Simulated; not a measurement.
# TiPt (P1): convergence with dr2 threshold

Aim: find how far dr2 threshold must go before the results for TiPt settle, at LDA. This setting moves, with any that are tied to it; all else stays.

Everything below comes from runs of the program. Logs are shortened: lines on timing, memory, paths and dates and some standing lists are left out, and cuts for length are marked.

**1. The cell of the first run**

The typed cell holds 2 atoms: a = 3.192 Å, b = 3.192 Å, c = 3.192 Å, α = 90.00°, β = 90.00°, γ = 90.00°.

The cell isn't the ideal one: atoms moved at random, drawn with an rms of 0.02 Å.

**2. With dr2 threshold 0.001**

Input file input.yaml:

```yaml
crystal:
  lattice:
    - [3.192, 0.0, 0.0]
    - [0.0, 3.192, 0.0]
    - [0.0, 0.0, 3.192]
  atoms:
    - { symbol: Pt, position: [0.003576, -0.001214, -0.00222] }
    - { symbol: Ti, position: [0.497842, 0.50244, 0.499892] }
kpoints:
  mp_grid: { grid: [5, 5, 5] }
scf:
  occupations: { method: fermi_dirac, width: 0.05 }
  convergence: { dr2_threshold: 0.001 }
hamiltonian:
  xc: lda
  pseudopotentials: { kind: all_electron, lapw: { basis_error: 0.001 } }
output:
  forces: true
  stress: true
  eigenvalues: true
```

Potentials or basis: all-electron LAPW, scalar-relativistic.

Launch:

```console
$ dft run input.yaml --threads 1 --pin off --max-ram 3072MiB --backend cpu --events-out ev --progress --plain --runs-dir out
```

Run time: 58 s. Hardware: 1 thread of Intel Xeon at 2.50GHz (Skylake/Cascade Lake), shared host; peak memory 0.39 GiB.

What came out:

```yaml
Free_energy: -523864.9453 eV
Pressure: -12.2 GPa
Largest_force: 0.040 eV/Å
Band_gap_on_the_k_mesh: none (metal or under the smearing width)
```

**3. With dr2 threshold 0.0001**

Changes to input.yaml since step 2:

```diff
@@ -12,3 +12,3 @@
   occupations: { method: fermi_dirac, width: 0.05 }
-  convergence: { dr2_threshold: 0.001 }
+  convergence: { dr2_threshold: 0.0001 }
 hamiltonian:
```

Potentials or basis: all-electron LAPW, scalar-relativistic.

Launch:

```console
$ dft run input.yaml --threads 1 --pin off --max-ram 3072MiB --backend cpu --events-out ev --progress --plain --runs-dir out
```

It took 63 s on 1 thread of Intel Xeon at 2.50GHz (Skylake/Cascade Lake), shared host; peak memory 0.39 GiB.

What came out:

```
Free energy            : -523864.9454 eV
Pressure               : -12.2 GPa
Largest force          : 0.040 eV/Å
Band gap on the k mesh : none (metal or under the smearing width)
```

**4. With dr2 threshold 1e-05**

Changes to input.yaml since step 3:

```diff
@@ -12,3 +12,3 @@
   occupations: { method: fermi_dirac, width: 0.05 }
-  convergence: { dr2_threshold: 0.0001 }
+  convergence: { dr2_threshold: 1.0e-05 }
 hamiltonian:
```

Launch:

```console
$ dft run input.yaml --threads 1 --pin off --max-ram 3072MiB --backend cpu --events-out ev --progress --plain --runs-dir out
```

It took 67 s on 1 thread of Intel Xeon at 2.50GHz (Skylake/Cascade Lake), shared host; peak memory 0.39 GiB.

What came out:

* Free energy: -523864.9454 eV
* Pressure: -12.2 GPa
* Largest force: 0.040 eV/Å
* Band gap on the k mesh: none (metal or under the smearing width)

**5. With dr2 threshold 1e-06**

Changes to input.yaml since step 4:

```diff
@@ -12,3 +12,3 @@
   occupations: { method: fermi_dirac, width: 0.05 }
-  convergence: { dr2_threshold: 1.0e-05 }
+  convergence: { dr2_threshold: 1.0e-06 }
 hamiltonian:
```

Launch:

```console
$ dft run input.yaml --threads 1 --pin off --max-ram 3072MiB --backend cpu --events-out ev --progress --plain --runs-dir out
```

Run time: 63 s. Hardware: 1 thread of Intel Xeon at 2.50GHz (Skylake/Cascade Lake), shared host; peak memory 0.39 GiB.

What came out:

* Free energy: -523864.9454 eV
* Pressure: -12.2 GPa
* Largest force: 0.040 eV/Å
* Band gap on the k mesh: none (metal or under the smearing width)

**6. With dr2 threshold 1e-07**

Changes to input.yaml since step 5:

```diff
@@ -12,3 +12,3 @@
   occupations: { method: fermi_dirac, width: 0.05 }
-  convergence: { dr2_threshold: 1.0e-06 }
+  convergence: { dr2_threshold: 1.0e-07 }
 hamiltonian:
```

Potentials or basis: all-electron LAPW, scalar-relativistic.

Launch:

```console
$ dft run input.yaml --threads 1 --pin off --max-ram 3072MiB --backend cpu --events-out ev --progress --plain --runs-dir out
```

Wall time 52 s (1 thread of Intel Xeon at 2.50GHz (Skylake/Cascade Lake), shared host); peak memory 0.39 GiB.

What came out:

```yaml
Free_energy: -523864.9454 eV
Pressure: -12.2 GPa
Largest_force: 0.040 eV/Å
Band_gap_on_the_k_mesh: none (metal or under the smearing width)
```

**7. With dr2 threshold 1e-08**

Changes to input.yaml since step 6:

```diff
@@ -12,3 +12,3 @@
   occupations: { method: fermi_dirac, width: 0.05 }
-  convergence: { dr2_threshold: 1.0e-07 }
+  convergence: { dr2_threshold: 1.0e-08 }
 hamiltonian:
```

Launch:

```console
$ dft run input.yaml --threads 1 --pin off --max-ram 3072MiB --backend cpu --events-out ev --progress --plain --runs-dir out
```

Run time: 73 s. Hardware: 1 thread of Intel Xeon at 2.50GHz (Skylake/Cascade Lake), shared host; peak memory 0.39 GiB.

The run converged. Its results:

```
Free energy            : -523864.9454 eV
Pressure               : -12.2 GPa
Largest force          : 0.040 eV/Å
Band gap on the k mesh : none (metal or under the smearing width)
```

**8. With dr2 threshold 1e-10**

Changes to input.yaml since step 7:

```diff
@@ -12,3 +12,3 @@
   occupations: { method: fermi_dirac, width: 0.05 }
-  convergence: { dr2_threshold: 1.0e-08 }
+  convergence: { dr2_threshold: 1.0e-10 }
 hamiltonian:
```

Potentials or basis: all-electron LAPW, scalar-relativistic.

Launch:

```console
$ dft run input.yaml --threads 1 --pin off --max-ram 3072MiB --backend cpu --events-out ev --progress --plain --runs-dir out
```

The program printed:

```text
Warning: RAYON_NUM_THREADS=1 ignored (pool sized by the plan → 1); use --threads N
LAPW: plane waves up to 8.227 Å⁻¹, error target 1.0e-3 eV per atom; small_component_spin mean_spin; Ti in spheres of 1.329 Å, 12 of its electrons in bands, Dirac shells []; Pt in spheres of 1.414 Å, 42 of its electrons in bands, Dirac shells [] (how accurate: hamiltonian.pseudopotentials.lapw.basis_error, Limitations)
Engine: dft, x86_64-unknown-linux-gnu
Pseudopotentials: kind: all_electron
Pseudopotential: Pt, LAPW, valence charge 42, lapw/all_electron/scalar/gaussian/Pt, Koelling and Harmon's equation, gaussian nucleus
Pseudopotential: Ti, LAPW, valence charge 12, lapw/all_electron/scalar/gaussian/Ti, Koelling and Harmon's equation, gaussian nucleus
Functional definition: SPW92
  exchange = slater_x
  correlation = pw_c
Crystal: 2 atoms, lattice volume = 32.523 Å³
Basis set: ecut = 257.896411308221 eV, 305 PW (Γ), exchange–correlation at level 2
Bands: 33, of which v1, the nominal top of the filled ones, is band 27 counted from 1 (26 counted from 0)
Symmetry: 1 space group operations
Space group: P1 (ITA 1), of the structure as read, at distance tolerance 3.2e-5 Å
k-points: 63 of 125 (time reversal used)
Non-local potential: Pt, projectors of the file, none
Non-local potential: Ti, projectors of the file, none
Initial density: superposition of atomic densities (chi_scale 0.1, normalization cell, long waves kept (reshape's long-wave potential 0.00 eV rms))
Initial wavefunctions: plane waves of lowest kinetic energy (no species holds an atomic orbital)
Functional: x = slater, c = lda
iter 1 solved again at ethr=1.97e-3 eV; its pass at ethr=1.00e-1 eV (dr2=1.06e0 eV) is discarded
SCF iter   1: F=—  HF=-523865.962654 eV  |F-HF|=—  |Δ(HF+E_count)|=         —  Δρ=4.98e-2  dr2=1.06e0  ethr=1.97e-3  ⟨swp⟩=2.0  Hψ=13419  notcnv=0
preconditioner: auto → Kerker (q_TF=auto, 2.969 Å⁻¹)  [metal: Δε(μ)=0.136 eV  Ē_g=6.317 eV  σ=0.050 eV  W_gap=0.48  n_scr=18 (ndim 8)  ℏωp=24.4 eV  f_vac=0.000  D(μ)=5.91/eV (n_scr^D=92)]
SCF iter   2: F=—  HF=-523866.445142 eV  |F-HF|=—  |Δ(HF+E_count)|=   4.82e-1  Δρ=6.43e-2  dr2=2.56e0  ethr=1.97e-3  ⟨swp⟩=2.6  Hψ=6254  notcnv=0
preconditioner: auto → Resta (q_TF=auto, 2.969 Å⁻¹)  ε∞=11.1  [insulator: Δε(μ)=0.145 eV  Ē_g=7.653 eV  σ=0.050 eV  W_gap=0.54  n_scr=18 (ndim 8)  ℏωp=24.4 eV  f_vac=0.000  D(μ)=1.92/eV (n_scr^D=18)  ε∞_Penn≈11.1]
SCF iter   3: F=—  HF=-523865.018475 eV  |F-HF|=—  |Δ(HF+E_count)|=    1.43e0  Δρ=2.10e-2  dr2=2.50e-1  ethr=1.97e-3  ⟨swp⟩=2.0  Hψ=6192  notcnv=0
SCF iter   4: F=—  HF=-523864.971296 eV  |F-HF|=—  |Δ(HF+E_count)|=   4.72e-2  Δρ=1.20e-2  dr2=8.24e-2  ethr=4.62e-4  ⟨swp⟩=2.0  Hψ=6496  notcnv=0
iter 5 solved again at ethr=1.13e-5 eV; its pass at ethr=1.53e-4 eV (dr2=6.11e-3 eV) is discarded
SCF iter   5: F=—  HF=-523864.947625 eV  |F-HF|=—  |Δ(HF+E_count)|=   2.37e-2  Δρ=3.85e-3  dr2=6.12e-3  ethr=1.13e-5  ⟨swp⟩=2.0  Hψ=10657  notcnv=0
SCF iter   6: F=—  HF=-523864.946783 eV  |F-HF|=—  |Δ(HF+E_count)|=   8.42e-4  Δρ=3.66e-3  dr2=7.54e-3  ethr=1.13e-5  ⟨swp⟩=2.0  Hψ=6161  notcnv=0
SCF iter   7: F=—  HF=-523864.945503 eV  |F-HF|=—  |Δ(HF+E_count)|=   1.28e-3  Δρ=9.11e-4  dr2=4.50e-4  ethr=1.13e-5  ⟨swp⟩=2.0  Hψ=5854  notcnv=0
SCF iter   8: F=—  HF=-523864.945447 eV  |F-HF|=—  |Δ(HF+E_count)|=   5.61e-5  Δρ=3.30e-4  dr2=7.00e-5  ethr=8.33e-7  ⟨swp⟩=2.0  Hψ=6162  notcnv=0
SCF iter   9: F=—  HF=-523864.945434 eV  |F-HF|=—  |Δ(HF+E_count)|=   1.25e-5  Δρ=1.02e-4  dr2=6.99e-6  ethr=1.30e-7  ⟨swp⟩=2.0  Hψ=6161  notcnv=0
SCF iter  10: F=—  HF=-523864.945433 eV  |F-HF|=—  |Δ(HF+E_count)|=   1.36e-6  Δρ=1.33e-5  dr2=6.38e-8  ethr=1.29e-8  ⟨swp⟩=2.0  Hψ=6161  notcnv=0
SCF iter  11: F=—  HF=-523864.945433 eV  |F-HF|=—  |Δ(HF+E_count)|=   2.64e-8  Δρ=2.76e-6  dr2=3.26e-9  ethr=1.18e-10  ⟨swp⟩=2.0  Hψ=6161  notcnv=0
SCF iter  12: F=—  HF=-523864.945433 eV  |F-HF|=—  |Δ(HF+E_count)|=  1.75e-10  Δρ=1.07e-6  dr2=3.75e-10  ethr=6.33e-12 (applied; sched 6.04e-12)  ⟨swp⟩=2.0  Hψ=6161  notcnv=0
SCF iter  13: F=-523864.945433 eV  HF=-523864.945433 eV  |F-HF|=0.00e0  |Δ(HF+E_count)|=   1.34e-9  Δρ=4.60e-7  dr2=5.59e-11  ethr=6.33e-12 (applied; sched 1.00e-12)  ⟨swp⟩=2.0  Hψ=6161  notcnv=0
SCF 1 converged in 13 iterations: F = -523864.945433 eV  dr2 = 5.59e-11
SCF converged after 13 iterations
Free energy (F): -523864.945433 eV
Harris-Foulkes:  -523864.945433 eV  (|F-HF|=0.00e0)
Internal energy: -523864.899396 eV  (E = F + TS)
E sigma→0 (E₀):  -523864.922414 eV
Entropy (-TS):   -0.046037 eV (-23.018 meV/atom)
Fermi energy:    20.717636 eV
--- Per-component energies (eV) ---
  E_band       = -3733.674880
  E_kinetic    = 591807.873558
  E_xc         = -10510.562743
  E_electrostatic = -1105162.210210  (all electrons and nuclei)
  E_smearing   = -0.046037  (= −TS)
  E_closure    = 0.000000  (closes the sum)
  E_atoms      = -523848.492286  (free atoms, spherical and without spin; not in F)
  Σ components = -523864.945433   (vs F -523864.945433, Δ=0.00e0)
  Basis errors (estimates in eV, not in F): energy 2.3e-4 per atom: plane waves 1.8e-4 (9.2e-5 summed), levels above the bands 1.1e-65, relativity 7.9e-9, radial functions 5.5e-5, core shells 3.0e-7; eigenvalues (radial functions only) 1.0e-6; not estimated: angular momenta, meshes, grids; target (lapw.basis_error) 1.0e-3; muffin-tin radii Ti 1.329 Å, Pt 1.414 Å
--- Forces (eV/Å), atoms counted from 1 ---
  atom   1  Pt    -0.03215724     0.02052903     0.01187536
  atom   2  Ti     0.03215744    -0.02052915    -0.01187543
  max |Σ_I F_I| component: 1.98e-7 eV/Å
--- Stress (GPa, compression-positive) ---
      -12.227849      -0.006236      -0.003607
       -0.006236     -12.210876       0.002300
       -0.003607       0.002300     -12.203122
  P = ⅓ Tr σ = -12.2139 GPa (-122.139 kbar)
--- Band table (eV; the first three rows and the last of 63) ---
  k-point 0: bands = ["-282.4306", "-282.4306", "-282.4306", "-282.4128", "-282.4128", "-78.0502", "-46.6513", "-46.6379", "-46.6378", "-46.6378", "-46.6273", "-46.6273", "-46.6273", "-36.2202", "-32.1477", "-32.1476", "-32.1475", "-12.6902", "-12.6901", "-12.6899", "12.1727", "15.2452", "15.2461", "17.8367", "17.8387", "17.8388", "21.4034", "21.4053", "22.9899", "22.9900", "22.9924", "28.1945", "28.1954"]
  k-point 1: bands = ["-282.4306", "-282.4306", "-282.4306", "-282.4128", "-282.4128", "-78.0497", "-46.6513", "-46.6379", "-46.6378", "-46.6378", "-46.6274", "-46.6273", "-46.6273", "-36.2171", "-32.1622", "-32.1461", "-32.1460", "-12.7481", "-12.6879", "-12.6877", "12.8969", "15.5277", "15.7022", "17.6951", "17.6965", "18.0081", "20.8942", "21.5218", "22.0758", "22.0774", "22.7104", "25.6748", "30.0525"]
  k-point 2: bands = ["-282.4306", "-282.4306", "-282.4306", "-282.4128", "-282.4128", "-78.0490", "-46.6513", "-46.6379", "-46.6378", "-46.6378", "-46.6276", "-46.6273", "-46.6272", "-36.2122", "-32.1856", "-32.1436", "-32.1434", "-12.8405", "-12.6844", "-12.6841", "14.4547", "16.1174", "16.6998", "17.4801", "17.4810", "18.3279", "19.9544", "20.6109", "21.0849", "21.0858", "22.2151", "23.5374", "33.6180"]
  k-point 62: bands = ["-282.4306", "-282.4306", "-282.4306", "-282.4128", "-282.4128", "-78.0482", "-46.6513", "-46.6378", "-46.6378", "-46.6377", "-46.6275", "-46.6274", "-46.6274", "-36.2004", "-32.1868", "-32.1594", "-32.1591", "-12.8221", "-12.7314", "-12.7274", "15.3611", "16.2044", "16.5653", "16.8212", "17.1310", "18.0847", "20.6379", "21.0517", "21.2594", "22.5558", "22.7501", "24.8057", "29.2907"]
```

Wall time 91 s (1 thread of Intel Xeon at 2.50GHz (Skylake/Cascade Lake), shared host); peak memory 0.39 GiB.

Results:

* Free energy: -523864.9454 eV
* Pressure: -12.2 GPa
* Largest force: 0.040 eV/Å
* Band gap on the k mesh: none (metal or under the smearing width)

**9. The series at a glance**

```
dr2 threshold  energy less the tightest run, at zero smearing (meV/atom)  pressure (GPa)  SCF cycles  CPU time (s)  peak memory (GiB)
        0.001                                                       0.01          -12.16           8            58               0.39
       0.0001                                                      -0.01          -12.19           9            63               0.39
        1e-05                                                       0.00          -12.22          10            66               0.39
        1e-06                                                       0.00          -12.22          10            62               0.39
        1e-07                                                       0.00          -12.21          11            52               0.39
        1e-08                                                       0.00          -12.21          11            71               0.39
        1e-10                                                       0.00          -12.21          13            80               0.39
```

Against the tightest run, the energy stays within 1 meV/atom from 0.001 on; the pressure stays within 0.1 GPa from 0.001 on. The tightest run that finished is the yardstick and may itself not be fully converged.

Caveats: all runs use coarse meshes; the k mesh is thin for a metal, which can move the energy by tens of meV per atom.
